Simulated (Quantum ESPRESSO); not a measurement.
**CdS (Hawleyite): dielectric tensor and Born charges under several settings**

```
Cd S
1.0
     0.00000    2.91650    2.91650
     2.91650    0.00000    2.91650
     2.91650    2.91650    0.00000
Cd S
1 1
Cartesian
  0.0000 0.0000 0.0000
  4.3748 4.3748 4.3748
```

All runs used Quantum ESPRESSO 7.5; given cell; cutoff 1388 eV; occupations smeared at first, fixed for the response.

```csv
level,potentials,k mesh (s: shifted),spin,sum of the Born charges (e)
PBE,PseudoDojo 0.4 FR PBE standard,4 × 4 × 4s,"spin-orbit coupling, no magnetisation",-0.01
PBE,PseudoDojo 0.4.1 SR PBE standard,8 × 8 × 8s,no spin polarisation,?
```

Problem. What stands in the row left open?

Solution. sum of the Born charges 0.00 e.

Of two timed runs behind this (inputs of 2 atoms), the shorter needed 19 min of wall time and the longer 26 min, on one thread of Arm Neoverse V2. The hosts were shared with other jobs, which can slow a run.
